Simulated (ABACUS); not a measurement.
## SbAs under changes of volume

One of the cells (26.599 Å³/atom); the others are scaled copies at fixed shape and fractional positions:

```
Sb As
1.0
     2.03271    1.17359    3.71659
    -2.03271    1.17359    3.71659
     0.00000   -2.34718    3.71659
Sb As
1 1
Direct
  0.77090 0.77090 0.77090
  0.22910 0.22910 0.22910
```

The cell is a database's computed one.

```yaml
Program: ABACUS 3.10.1
Functional: PBE
Potentials_or_basis: PseudoDojo NC SR 0.4.1 PBE standard
Cutoff: 1143 eV
Density_cutoff: 4572 eV
Basis: plane waves
k_mesh: 8 × 8 × 8
Occupations: fermi-dirac, width 0.05 eV
Spin: no spin polarisation
```

| volume (Å³/atom) | energy over the lowest point (meV/atom) | pressure (GPa) | largest force (eV/Å) |
| --- | --- | --- | --- |
| 25.003 | ? | ? | ? |
| 25.535 | 19.50 | 4.0 | 0.450 |
| 26.067 | 8.42 | 2.6 | 0.311 |
| 26.599 | 2.08 | 1.2 | 0.183 |
| 27.131 | 0.00 | 0.0 | 0.065 |
| 27.663 | 1.76 | -1.1 | 0.045 |
| 28.194 | 6.98 | -2.1 | 0.149 |

What does the run at 25.003 Å³/atom give?

Energy over the lowest point 35.81 meV/atom; pressure 5.7 GPa; largest force 0.601 eV/Å.

Worked out: A Birch-Murnaghan fit of order 3 (a polynomial in V^(-2/3)) to the other rows has its minimum at 27.14 Å³/atom with B0 = V·E''(V) = 59 GPa and B' = 4.3 at fixed shape and positions, which overstates the stiffness. It gives 35.83 meV/atom at 25.003 Å³/atom, against the run's 35.81, and -dE/dV = 5.8 GPa, against 5.7.

Energies are extrapolated to zero smearing.

Timing: 7 timed runs behind this (PBE equation of state; inputs of 2 atoms) needed 15 to 23 s of wall time each (median 20 s), on 4 MPI ranks of Intel Xeon 6975P-C (Granite Rapids). Launch command: `OMP_NUM_THREADS=1 mpirun -np 4 abacus > log`. The hosts were shared, so the times are rough.
